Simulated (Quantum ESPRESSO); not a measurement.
# P2Ru (Pnnm) in Quantum ESPRESSO: equation of state, part 2 of 2

Quantum ESPRESSO 7.5. The steps go on from the part before.

## (5) Single point, PBEsol, 14.42 Å³/atom

Contents of pw.in:

```
&CONTROL
  calculation = 'scf'
  prefix = 'pwscf'
  outdir = './tmp'
  pseudo_dir = './pseudo'
  tstress = .true.
  disk_io = 'nowf'
/
&SYSTEM
  ibrav = 0
  nat = 6
  ntyp = 2
  ecutwfc = 45
  ecutrho = 360
  nbnd = 36
  occupations = 'smearing'
  smearing = 'fd'
  degauss = 0.00367493
/
&ELECTRONS
  conv_thr = 1.2d-09
  electron_maxstep = 120
  mixing_beta = 0.5
/
ATOMIC_SPECIES
Ru   101.0700 ru_pbesol_v1.2.uspp.F.UPF
P     30.9738 p_pbesol_v1.5.uspp.F.UPF
CELL_PARAMETERS angstrom
   5.1169000000    0.0000000000    0.0000000000
   0.0000000000    5.8915000000    0.0000000000
   0.0000000000    0.0000000000    2.8709000000
ATOMIC_POSITIONS crystal
Ru     0.5000000000    0.5000000000    0.5000000000
Ru     0.0000000000    0.0000000000    0.0000000000
P      0.3383000000    0.8727000000    0.5000000000
P      0.6617000000    0.1273000000    0.5000000000
P      0.8383000000    0.6273000000    0.0000000000
P      0.1617000000    0.3727000000    0.0000000000
K_POINTS automatic
5 5 9 0 0 0
```

Potentials or basis: GBRV 1.5 PBEsol.

Command:

```console
$ OMP_NUM_THREADS=1 mpirun -n 2 pw.x -nk 2 -in pw.in > pw.out
```

pw.out:

```text
This program is part of the open-source Quantum ESPRESSO suite
     for quantum simulation of materials; please cite
         "P. Giannozzi et al., J. Phys.:Condens. Matter 21 395502 (2009);
         "P. Giannozzi et al., J. Phys.:Condens. Matter 29 465901 (2017);
         "P. Giannozzi et al., J. Chem. Phys. 152 154105 (2020);
     in publications or presentations arising from this work. More details at

     Message from routine setup:
     using ibrav=0 with symmetry is DISCOURAGED, use correct ibrav instead

     K-points division:     npool     =       2
     Subspace diagonalization in iterative solution of the eigenvalue problem:
     a serial algorithm will be used

     G-vector sticks info
     --------------------
     sticks:   dense  smooth     PW     G-vecs:    dense   smooth      PW
     Sum        3089    1543    459                67457    23797    3859

     Using Slab Decomposition

     bravais-lattice index     =            0
     lattice parameter (alat)  =       9.6695  a.u.
     unit-cell volume          =     584.0466 (a.u.)^3
     number of atoms/cell      =            6
     number of atomic types    =            2
     number of electrons       =        52.00
     number of Kohn-Sham states=           36
     kinetic-energy cutoff     =      45.0000  Ry
     charge density cutoff     =     360.0000  Ry
     scf convergence threshold =      1.2E-09
     mixing beta               =       0.5000
     number of iterations used =            8  plain     mixing
     Exchange-correlation= SLA  PW   PSX  PSC
[... 107 lines left out ...]
     Dense  grid:    67457 G-vectors     FFT dimensions: (  60,  72,  36)

     Smooth grid:    23797 G-vectors     FFT dimensions: (  48,  48,  24)

     Initial potential from superposition of free atoms

     starting charge      49.9993, renormalised to      52.0000

     negative rho (up, down):  1.402E-01 0.000E+00
     Starting wfcs are   42 randomized atomic wfcs

     Self-consistent Calculation

     iteration #  1     ecut=    45.00 Ry     beta= 0.50
     Davidson diagonalization with overlap
     ethr =  1.00E-02,  avg # of iterations =  4.8

     negative rho (up, down):  1.413E-01 0.000E+00
[... 76 lines left out ...]
     iteration # 10     ecut=    45.00 Ry     beta= 0.50
     Davidson diagonalization with overlap
     ethr =  8.65E-12,  avg # of iterations =  8.7

     negative rho (up, down):  1.410E-01 0.000E+00

     End of self-consistent calculation

          k = 0.0000 0.0000 0.0000 (  2985 PWs)   bands (ev):

   -58.4289 -58.4283 -28.6083 -28.6043 -28.4516 -28.4504 -28.2993 -28.2923
    -0.2121   1.6945   4.1177   4.7056   7.1979   8.3108   8.8481   9.7060
    10.0797  10.8784  10.9180  11.5231  11.7664  11.8390  12.6295  13.0151
    13.3078  13.5738  15.4279  16.9572  17.3112  17.8133  18.5829  19.6483
    20.4553  20.6601  20.9169  21.5487
[... 347 lines left out ...]
   -58.4027 -58.4027 -28.7503 -28.7503 -28.5674 -28.5674 -28.2663 -28.2662
     2.8209   2.8828   5.5261   5.6428   7.5905   7.6702   8.5819   8.7436
     9.6402   9.7925  10.2861  10.5696  11.6153  11.9370  12.2429  12.3397
    13.3643  13.4191  15.3045  15.4067  16.6329  16.6718  17.9969  18.5556
    19.0344  19.9453  20.2121  20.5149

     the Fermi energy is    14.0242 ev

!    total energy              =    -450.71731441 Ry
     estimated scf accuracy    <          1.1E-10 Ry
     smearing contrib. (-TS)   =      -0.00000514 Ry
     internal energy E=F+TS    =    -450.71730927 Ry

     The total energy is F=E-TS. E is the sum of the following terms:
     one-electron contribution =    -159.96973034 Ry
     hartree contribution      =     107.90845946 Ry
     xc contribution           =     -75.49451770 Ry
     ewald contribution        =    -323.16152068 Ry

     convergence has been achieved in  10 iterations

     Computing stress (Cartesian axis) and pressure

     negative rho (up, down):  1.410E-01 0.000E+00
          total   stress  (Ry/bohr**3)                   (kbar)     P=      -22.89
  -0.00015431   0.00000000   0.00000000          -22.70        0.00        0.00
   0.00000000  -0.00018208   0.00000000            0.00      -26.79        0.00
   0.00000000   0.00000000  -0.00013032            0.00        0.00      -19.17

=------------------------------------------------------------------------------=
   JOB DONE.
=------------------------------------------------------------------------------=
```

Run time: 83 s. Hardware: 2 MPI ranks of AMD EPYC 7R43 (Zen 3), shared host; peak memory 0.44 GiB.

What came out:

- Free energy: -6132.3215 eV
- Pressure: -2.3 GPa
- Band gap on the k mesh: 0.65 eV, indirect (least direct gap 0.99 eV)

Caveat: an odd mesh through Γ misses points on the zone boundary, where band edges often lie.

## (6) Single point, PBEsol, 14.71 Å³/atom

pw.in: that of step 5 with these lines changed.

```diff
@@ -28,5 +28,5 @@
 CELL_PARAMETERS angstrom
-   5.1169000000    0.0000000000    0.0000000000
-   0.0000000000    5.8915000000    0.0000000000
-   0.0000000000    0.0000000000    2.8709000000
+   5.1507877425    0.0000000000    0.0000000000
+   0.0000000000    5.9305176934    0.0000000000
+   0.0000000000    0.0000000000    2.8899131369
 ATOMIC_POSITIONS crystal
```

Potentials or basis: GBRV 1.5 PBEsol.

Command:

```console
$ OMP_NUM_THREADS=1 mpirun -n 2 pw.x -nk 2 -in pw.in > pw.out
```

Wall time 82 s (2 MPI ranks of AMD EPYC 7R43 (Zen 3), shared host); peak memory 0.42 GiB.

It converged, with:

```
Free energy            : -6132.2758 eV
Pressure               : -6.2 GPa
Band gap on the k mesh : 0.63 eV, indirect (least direct gap 0.97 eV)
```

Caveat: an odd mesh through Γ misses points on the zone boundary, where band edges often lie.

## (7) Single point, PBEsol, 15.00 Å³/atom

pw.in: that of step 6 with these lines changed.

```diff
@@ -28,5 +28,5 @@
 CELL_PARAMETERS angstrom
-   5.1507877425    0.0000000000    0.0000000000
-   0.0000000000    5.9305176934    0.0000000000
-   0.0000000000    0.0000000000    2.8899131369
+   5.1842353534    0.0000000000    0.0000000000
+   0.0000000000    5.9690286276    0.0000000000
+   0.0000000000    0.0000000000    2.9086793324
 ATOMIC_POSITIONS crystal
```

Command:

```console
$ OMP_NUM_THREADS=1 mpirun -n 2 pw.x -nk 2 -in pw.in > pw.out
```

It took 77 s on 2 MPI ranks of AMD EPYC 7R43 (Zen 3), shared host; peak memory 0.42 GiB.

It converged, with:

```yaml
Free_energy: -6132.1907 eV
Pressure: -9.6 GPa
Band_gap_on_the_k_mesh: 0.62 eV, indirect (least direct gap 0.94 eV)
```

Caveat: an odd mesh through Γ misses points on the zone boundary, where band edges often lie.

## (8) Single point, PBEsol, 15.29 Å³/atom

pw.in: that of step 7 with these lines changed.

```diff
@@ -28,5 +28,5 @@
 CELL_PARAMETERS angstrom
-   5.1842353534    0.0000000000    0.0000000000
-   0.0000000000    5.9690286276    0.0000000000
-   0.0000000000    0.0000000000    2.9086793324
+   5.2172568511    0.0000000000    0.0000000000
+   0.0000000000    6.0070489433    0.0000000000
+   0.0000000000    0.0000000000    2.9272064519
 ATOMIC_POSITIONS crystal
```

Command:

```console
$ OMP_NUM_THREADS=1 mpirun -n 2 pw.x -nk 2 -in pw.in > pw.out
```

Run time: 74 s. Hardware: 2 MPI ranks of AMD EPYC 7R43 (Zen 3), shared host; peak memory 0.44 GiB.

It converged, with:

- Free energy: -6132.0704 eV
- Pressure: -12.7 GPa
- Band gap on the k mesh: 0.61 eV, indirect (least direct gap 0.92 eV)

Caveat: an odd mesh through Γ misses points on the zone boundary, where band edges often lie.

## (9) Equation of state, PBEsol

Potentials or basis: GBRV 1.5 PBEsol.

This step only gathers the single runs of the series.

What came out:

```yaml
Equilibrium_volume: 14.27 Å³/atom
Bulk_modulus_at_fixed_shape_and_positions: 215 GPa
Pressure_derivative_of_the_bulk_modulus: 4.6
```

Energy against volume, from the lowest point:
```tsv
volume (Å³/atom)	energy (meV/atom)
13.559	25.29
13.847	8.02
14.136	0.00
14.424	0.23
14.713	7.84
15.001	22.02
15.290	42.07
```

Caveat: the cell was scaled at fixed shape and fractional positions, which overstates the stiffness of a crystal with free parameters, most of all of layers and chains.
